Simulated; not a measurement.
# Random displacements in ZrO2

Method: DFT r2SCAN, scalar-relativistic, plane waves, PAW. The runs took a 500 eV cutoff, a Γ-centred 6×6×8 mesh and Gaussian smearing (0.05 eV). No spin polarisation. Energies are free energies at this smearing, counted from the undisturbed cell; pressure is positive in compression.

Zero of the scan (as given, not relaxed at this level; this rutile-type form isn't the usual structure):

```
CELL_PARAMETERS angstrom
4.86771 0.00000 0.00000
0.00000 4.86771 0.00000
0.00000 0.00000 3.25880
ATOMIC_POSITIONS crystal
Zr 0.00000 0.00000 0.00000
Zr 0.50000 0.50000 0.50000
O 0.69440 0.30560 0.00000
O 0.19440 0.19440 0.50000
O 0.80560 0.80560 0.50000
O 0.30560 0.69440 0.00000
```

The atoms are displaced (Å, in the unstrained cell):

```tsv
atom	ux	uy	uz
Zr1	0.028	0.013	-0.026
Zr2	-0.039	0.052	-0.015
O3	-0.042	0.027	0.140
O4	0.002	-0.008	-0.130
O5	0.037	-0.106	-0.012
O6	0.014	0.022	0.043
```

Strain (Voigt, engineering shear): (-0.0496, 0.0241, -0.0447, -0.0248, 0.0507, 0.0074).

(1) What are the energy change, the stress and the forces?

Results:

(1) ΔE = 167.9 meV/atom; stress (xx, yy, zz, yz, xz, xy; compression positive) (20.44, 14.60, 34.85, 10.48, -7.87, -2.41) GPa; gap on the mesh 4.21 eV.
```tsv
atom	Fx (eV/Å)	Fy	Fz
Zr1	-1.31	-0.18	-0.54
Zr2	-0.03	-0.09	1.20
O3	1.69	-1.95	-2.94
O4	0.08	0.16	1.49
O5	0.45	1.09	0.08
O6	-0.88	0.98	0.71
```

Cost: 1 run of about 1.4 core-minutes, on Arm Neoverse V2 (shared hosts).